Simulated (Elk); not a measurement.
Core levels of TaP

```xyz
4
Lattice="-1.6625 1.6625 5.7007 1.6625 -1.6625 5.7007 1.6625 1.6625 -5.7007" Properties=species:S:1:pos:R:3 pbc="T T T"
Ta    1.6625    0.0000    5.6960
Ta    0.0000    0.0000    8.5463
P     0.0000    1.6625    4.7477
P     0.0000    0.0000    1.8974
```

Atoms are numbered in the order listed.

The conventional cell has a = 3.325 Å, b = 3.325 Å, c = 11.401 Å, α = 90.00°, β = 90.00°, γ = 90.00°. Ta (atom 1) has 6 P at 2.53 to 2.54 Å as nearest neighbours. P (atom 3) is surrounded by 6 Ta at 2.53 to 2.54 Å.

Structure from Materials Project entry mp-1067587 (possibly hypothetical), not relaxed further.

The calculation used Elk 11.2.3 with local patches, DFT, PBE, all-electron APW+lo, Dirac cores, scalar-relativistic bands.

Sampling and basis: a Γ-centred 12×12×12 k mesh, Fermi–Dirac smearing of 0.0816 eV, R·Kmax = 8 on the mean sphere radius, lmax = 10, no spin polarisation; Elk's stock basis has no local orbital for empty d or f shells, so empty levels can lie too high; no run of a second program bears this one out, and levels, gaps and moments can depend on Elk's basis and start.

Levels are Kohn–Sham eigenvalues in eV below the Fermi level. Cores are solved by the Dirac equation on point nuclei, without Breit or QED terms; the bands are scalar-relativistic. These are initial-state values: measured binding energies are usually larger (except deep s levels of the heaviest atoms), while splittings and shifts carry over better.

Ta1 (sphere radius 2.46 bohr, 70.73 e inside): 1s 67275.8, 2s 11547.2, 2p1/2 11034.2, 2p3/2 9763.8, 3s 2641.6, 3p1/2 2413.9, 3p3/2 2140.4, 3d3/2 1756.48, 3d5/2 1696.92, 4s 534.82, 4p1/2 440.98, 4p3/2 378.00, 4d3/2 223.96, 4d5/2 212.39
P3 (sphere radius 1.93 bohr, 12.67 e inside): 1s 2078.2, 2s 168.39, 2p1/2 119.48, 2p3/2 118.56

Q: What are the spin–orbit splittings of the core shells of Ta1?

A: 2p 1270.4 eV, 3p 273.5 eV, 3d 59.6 eV, 4p 63.0 eV, 4d 11.6 eV.

Time and hardware: the Elk run behind this (4 atoms in its input) took 34 min on one thread (processor not recorded).
